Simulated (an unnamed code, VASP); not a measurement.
SiO2 in VASP and in the unnamed code

INCAR

```
SYSTEM = SiO2
PREC = Accurate
ENCUT = 520
EDIFF = 1E-6
ISMEAR = 0
SIGMA = 0.1
LREAL = .False.
LASPH = .True.
NELM = 100
ALGO = Normal
ISIF = 2
LWAVE = .False.
LCHARG = .False.
GGA = PE
NBANDS = 34
```

KPOINTS

```
Automatic mesh
0
Gamma
  6 6 4
  0 0 0
```

The input POSCAR:

```
SiO2
1.0
    4.9149661100      0.0000000000      0.0000000000
   -2.4574830500      4.2564854600      0.0000000000
    0.0000000000      0.0000000000      5.4313011200
Si O
3 6
Direct
    0.5310885900      0.5310885900      0.0000000000
    0.0000000000      0.4689114100      0.6666666900
    0.4689114100      0.0000000000      0.3333333400
    0.2692231200      0.4133943000      0.7848910100
    0.5866057300      0.8558288200      0.1182243100
    0.1441711800      0.7307769100      0.4515576400
    0.4133943000      0.2692231200      0.2151090200
    0.7307769100      0.1441711800      0.5484423600
    0.8558288200      0.5866057300      0.8817756800
```

Input for the unnamed code:

```yaml
crystal:
  lattice:
    - [4.914966, 0.0, 0.0]
    - [-2.457483, 4.256485, 0.0]
    - [0.0, 0.0, 5.431301]
  atoms:
    - { symbol: Si, position: [0.531089, 0.531089, 0.0] }
    - { symbol: Si, position: [0.0, 0.468911, 0.666667] }
    - { symbol: Si, position: [0.468911, 0.0, 0.333333] }
    - { symbol: O, position: [0.269223, 0.413394, 0.784891] }
    - { symbol: O, position: [0.586606, 0.855829, 0.118224] }
    - { symbol: O, position: [0.144171, 0.730777, 0.451558] }
    - { symbol: O, position: [0.413394, 0.269223, 0.215109] }
    - { symbol: O, position: [0.730777, 0.144171, 0.548442] }
    - { symbol: O, position: [0.855829, 0.586606, 0.881776] }
basis:
  ecutwfc: 420
kpoints:
  mp_grid: { grid: [6, 6, 4] }
hamiltonian:
  xc: pbe
scf:
  occupations: { method: gaussian, width: 0.1 }
output:
  forces: true
  stress: true
  eigenvalues: true
```

The cell comes from a database or a generator and needn't be the stable form of this composition.

Alike in both runs: task single point; functional PBE; k mesh 6 × 6 × 4; occupations gaussian, width 0.1 eV; no spin polarisation.

|  | VASP | unnamed code |
| --- | --- | --- |
| version | VASP 6.6.1 | unnamed code |
| potentials or method | VASP PAW PBE potentials, release 64 (Si, O) | scalar-relativistic, plane waves, PAW |
| plane-wave cutoff (eV) | 520 | 420 |
| valence electrons in the cell | 48 | 48 |

```csv
,VASP,unnamed code,unnamed code less VASP
gap on the k mesh at the Fermi level (eV),5.95,5.95,-0.002
least direct gap on the mesh (eV),6.25,6.25,-0.005
pressure (GPa),5.7,5.5,-0.17
largest component of the traceless stress (GPa),0.11,0.14,+0.022
rms of the force components (eV/Å),0.132,0.134,+0.0022
```

Atom by atom the forces differ by 0.006 eV/Å (rms over components). The unnamed code warned: «structure_snapped_to_symmetry».

A k mesh can miss the band edges. Expect the measured gap to be larger: semilocal functionals such as PBE lack the derivative discontinuity.
